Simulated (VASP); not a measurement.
# NaCN (Imm2) in VASP: a series of runs, part 2 of 2

VASP 6.6.1. The steps go on from the part before.

## 3. Relaxation of cell and atoms, PBE+D3

INCAR reads:

```
ALGO = Normal
EDIFF = 1E-6
EDIFFG = -0.01
ENCUT = 600
GGA = PE
IBRION = 2
ISIF = 3
ISMEAR = -1
IVDW = 11
LASPH = True
LCHARG = False
LREAL = False
LWAVE = False
NELM = 100
NSW = 40
PREC = Accurate
SIGMA = 0.05
```

KPOINTS reads:

```
k-points
0
Gamma
  9 9 9
```

POSCAR reads:

```
NaCN
1.0
   -1.8428260000      2.8052120000      2.4148660000
    1.8428260000     -2.8052120000      2.4148660000
    1.8428260000      2.8052120000     -2.4148660000
Na N C
1 1 1
Direct
    0.0114180000      0.0114180000      0.0000000000
    0.3724510000      0.8724510000      0.5000000000
    0.6161310000      0.1161310000      0.5000000000
```

Potentials or basis: VASP PAW PBE potentials, release 64 (Na_pv, N, C).

Run with:

```console
cat potpaw_PBE.64/Na_pv/POTCAR potpaw_PBE.64/N/POTCAR potpaw_PBE.64/C/POTCAR > POTCAR
mpirun -np 1 vasp_std > vasp.out
```

OUTCAR:

```text
EDIFF = 1E-6
   EDIFFG = -0.01
   ENCUT = 600
   GGA = PE
   IBRION = 2
   ISIF = 3
   ISMEAR = -1
   IVDW = 11
   LASPH = True
   LREAL = False
   NELM = 100
   NSW = 40
   PREC = Accurate
 IVDW          = 11

 ion  position               nearest neighbor table
   1  0.011  0.011  0.000-
   2  0.372  0.872  0.500-   3 1.18
   3  0.616  0.116  0.500-   2 1.18

  LATTYP: Found a body centered orthorhombic cell.
 ALAT       =     3.6856520000
 B/A-ratio  =     1.3104145481
 C/A-ratio  =     1.5222337866

  Lattice vectors:

 A1 = (   1.8428260000,  -2.8052120000,  -2.4148660000)
 A2 = (  -1.8428260000,  -2.8052120000,   2.4148660000)
 A3 = (  -1.8428260000,   2.8052120000,  -2.4148660000)

Analysis of symmetry for initial positions (statically):
=====================================================================
 Subroutine PRICEL returns:
 Original cell was already a primitive cell.

 Routine SETGRP: Setting up the symmetry group for a
 body centered orthorhombic supercell.

 Subroutine GETGRP returns: Found  4 space group operations
 (whereof  4 operations were pure point group operations)
 out of a pool of  8 trial point group operations.

The static configuration has the point symmetry C_2v.

Analysis of symmetry for dynamics (positions and initial velocities):
=====================================================================
 Subroutine PRICEL returns:
[... 283 lines left out ...]

--------------------------------------- Ionic step        9  -------------------------------------------

 number of electron      16.0000003 magnetization

------------------------ aborting loop because EDIFF is reached ----------------------------------------
[... 77 lines left out ...]
--------------------------------------- Ionic step       11  -------------------------------------------

 number of electron      16.0000003 magnetization

 Free energy of the ion-electron system (eV)
  ---------------------------------------------------
  ext. energy  EPLUGINS =         0.00000000
  ---------------------------------------------------
  free energy    TOTEN  =       -19.41994175 eV

  energy without entropy =      -19.41994175  energy(sigma->0) =      -19.41994175

 E-fermi :  -0.8724     XC(G=0):  -8.0732

 val. band max:       -2.0636629973   @ k =   0.2222   0.3333   0.1111
 cond. band min:       3.2446515768   @ k =   0.0000   0.4444   0.0000
 fundamental gap:      5.3083145741
 Fermi energy:        -0.8723579911

 k-point     1 :       0.0000    0.0000    0.0000
  band No.  band energies     occupation
      1     -22.6186      2.00000
      2     -22.5951      2.00000
      3     -22.5593      2.00000
      4     -17.3696      2.00000
      5      -5.1838      2.00000
      6      -3.6563      2.00000
      7      -3.1348      2.00000
      8      -2.8750      2.00000
      9       3.5624      0.00000
     10       5.0943      0.00000
     11       6.6348      0.00000
     12      11.4023      0.00000
[... 331 lines left out ...]
 k-point    24 :       0.0000    0.3333   -0.0000
  band No.  band energies     occupation
      1     -22.6213      2.00000
      2     -22.5972      2.00000
      3     -22.5833      2.00000
      4     -17.2536      2.00000
      5      -5.6384      2.00000
      6      -3.7606      2.00000
      7      -3.4182      2.00000
      8      -2.2792      2.00000
      9       3.6932      0.00000
     10       4.0125      0.00000
     11       7.6937      0.00000
     12      10.1447      0.00000

 [... further k-points ...]

------------------------ aborting loop because EDIFF is reached ----------------------------------------

 Edisp (eV)   -0.33356

 E8    (eV) :    -0.1962
[... 26 lines left out ...]
  FREE ENERGIE OF THE ION-ELECTRON SYSTEM (eV)
  ---------------------------------------------------
  free  energy   TOTEN  =       -19.7535067110 eV

  energy  without entropy=      -19.7535067110  energy(sigma->0) =      -19.75350671

 reached required accuracy - stopping structural energy minimisation
```

OSZICAR:

```text
N       E                     dE             d eps       ncg     rms          rms(c)
DAV:   1     0.114357934291E+03    0.11436E+03   -0.86525E+03  3004   0.155E+03
DAV:   2    -0.939624883851E+01   -0.12375E+03   -0.11243E+03  3548   0.336E+02
DAV:   3    -0.211733986882E+02   -0.11777E+02   -0.11585E+02  3808   0.102E+02
DAV:   4    -0.215059948004E+02   -0.33260E+00   -0.33084E+00  3304   0.192E+01
[... 82 lines left out ...]
DAV:   1    -0.194202681719E+02   -0.15503E-02   -0.43566E-02  3012   0.208E+00    0.143E-01
DAV:   2    -0.194200166122E+02    0.25156E-03   -0.80391E-04  3556   0.315E-01    0.679E-02
DAV:   3    -0.194199461232E+02    0.70489E-04   -0.29481E-04  3444   0.148E-01    0.189E-02
DAV:   4    -0.194199425714E+02    0.35518E-05   -0.15823E-05  3460   0.439E-02    0.967E-03
DAV:   5    -0.194199417472E+02    0.82420E-06   -0.84314E-07  2320   0.119E-02
  11 F= -.19753507E+02 E0= -.19753507E+02  d E =-.462940E-05
```

CONTCAR:

```text
NaCN
   1.00000000000000
    -1.8070827402831355    2.7949388638275638    2.4249123010047473
     1.8070827402831355   -2.7949388638275638    2.4249123010047473
     1.8070827402831355    2.7949388638275638   -2.4249123010047473
  Na              N               C
     1     1     1
Direct
     0.0143338049885149    0.0143338049885149    0.0000000000000000
     0.3713693645540543    0.8713693645540543    0.5000000000000000
     0.6142968304574308    0.1142968304574308    0.5000000000000000

  0.00000000E+00  0.00000000E+00  0.00000000E+00
  0.00000000E+00  0.00000000E+00  0.00000000E+00
  0.00000000E+00  0.00000000E+00  0.00000000E+00
```

Run time: 4.9 min. Hardware: 1 thread of AMD EPYC 9R45 (Zen 5), shared host; peak memory 0.25 GiB.

What came out:

```
Free energy                            : -19.7535 eV
Relaxed volume                         : 16.33 Å³/atom
Relaxed cell                           : a = 4.118 Å, b = 4.118 Å, c = 4.118 Å, α = 127.94°, β = 94.51°, γ = 107.85°
Space group after relaxing (to 0.05 Å) : Imm2 (No. 44)
Energy gained by relaxing              : 1.1 meV/atom
Ionic steps                            : 11
Pressure after relaxing                : -0.1 GPa
Largest force after relaxing           : 0.003 eV/Å
Band gap on the k mesh                 : 5.31 eV, indirect (least direct gap 5.33 eV)
Dispersion energy per atom             : -0.111 eV
```

Forces in eV/Å, atoms in the order of the input:
```
Na   0.000  0.000  0.003
N    0.000  0.000  0.000
C    0.000  0.000 -0.003
```

The path:
```csv
step,energy change (eV),largest force (eV/Å),pressure (GPa),volume (Å³)
1,0.0000,0.1922,-0.13,49.93
2,0.0148,1.7961,-2.47,49.84
3,-0.0002,0.0814,-0.40,49.92
4,-0.0013,0.0817,-0.30,49.65
5,-0.0029,0.0882,-0.02,48.83
6,0.0021,1.0686,1.39,48.77
7,-0.0029,0.0100,0.08,48.83
8,-0.0031,0.0156,0.06,48.87
9,-0.0033,0.0316,0.01,48.99
10,-0.0019,0.5377,-0.72,49.01
11,-0.0033,0.0033,-0.05,48.99
```

Final structure:
```
CELL_PARAMETERS angstrom
-1.80708 2.79494 2.42491
1.80708 -2.79494 2.42491
1.80708 2.79494 -2.42491
ATOMIC_POSITIONS crystal
Na 0.01433 0.01433 0.00000
N 0.37137 0.87137 0.50000
C 0.61430 0.11430 0.50000
```

Levels at points of the mesh, in eV from the valence-band top:
| k point | band 5 | band 6 | band 7 | band 8 | band 9 | band 10 | band 11 | band 12 |
| --- | --- | --- | --- | --- | --- | --- | --- | --- |
| (0.00, 0.00, 0.00) | -3.12 | -1.59 | -1.07 | -0.81 | 5.63 | 7.16 | 8.70 | 13.47 |

Caveat: the standard files for N, O and F lose accuracy on very short bonds; an odd mesh through Γ misses points on the zone boundary, where band edges often lie.
